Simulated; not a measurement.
Set up this calculation, as the native input.

| Quantity | Value |
| --- | --- |
| Task | single point |
| Functional | PBE |
| Potentials or basis | built-in PAW |
| Cutoff | 420 eV (not typed: the program's choice for these potentials) |
| k mesh | 6 × 6 × 5 |
| Occupations | gaussian, width 0.013 eV |
| Spin | no spin polarisation |

Crystal: SiO2.

```
Si O
1.0
     4.91497    0.00000    0.00000
    -2.45748    4.25649    0.00000
     0.00000    0.00000    5.43130
Si O
3 6
Direct
  0.46891 0.00000 0.33333
  0.00000 0.46891 0.66667
  0.53109 0.53109 0.00000
  0.85583 0.58661 0.88178
  0.73078 0.14417 0.54844
  0.41339 0.26922 0.21511
  0.14417 0.73078 0.45156
  0.58661 0.85583 0.11822
  0.26922 0.41339 0.78489
```

The cell comes from a database or a generator and needn't be the stable form of this composition.

One way to write it, as run:

input.yaml

```yaml
crystal:
  lattice:
    - [4.9149661767, 0.0, 0.0]
    - [-2.4574830884, 4.2564855678, 0.0]
    - [0.0, 0.0, 5.43130114]
  atoms:
    - { symbol: Si, position: [0.46891141, 0.0, 0.3333333333] }
    - { symbol: Si, position: [0.0, 0.46891141, 0.6666666667] }
    - { symbol: Si, position: [0.53108859, 0.53108859, 0.0] }
    - { symbol: O, position: [0.85582882, 0.58660571, 0.8817756867] }
    - { symbol: O, position: [0.73077689, 0.14417118, 0.5484423533] }
    - { symbol: O, position: [0.41339429, 0.26922311, 0.21510902] }
    - { symbol: O, position: [0.14417118, 0.73077689, 0.4515576467] }
    - { symbol: O, position: [0.58660571, 0.85582882, 0.1182243133] }
    - { symbol: O, position: [0.26922311, 0.41339429, 0.78489098] }
hamiltonian:
  xc: pbe
  pseudopotentials: { kind: paw }
kpoints:
  mp_grid: { grid: [6, 6, 5] }
scf:
  occupations: { method: gaussian, width: 0.013 }
output:
  forces: true
  stress: true
  eigenvalues: true
```

Potentials or basis: built-in PAW.

Run with:

```sh
$ dft run input.yaml --threads 4 --pin off --max-ram 11264MiB --backend cpu --events-out ev --progress --plain --runs-dir out
```

Results of the run:

| Item | Value |
| --- | --- |
| Pressure | 5.5 GPa |
| Largest force | 0.285 eV/Å |
| Band gap on the k mesh | 5.95 eV, indirect (least direct gap 6.25 eV) |

Caveat: odd divisions of the mesh miss points on the zone boundary, where band edges often lie, so the gap on the mesh can be too wide; the pressure holds a Pulay correction of +0.6 GPa for the finite cutoff.

Run time: 2.1 s on 4 threads of Arm Neoverse V2, on a shared host, peak memory 0.39 GiB.
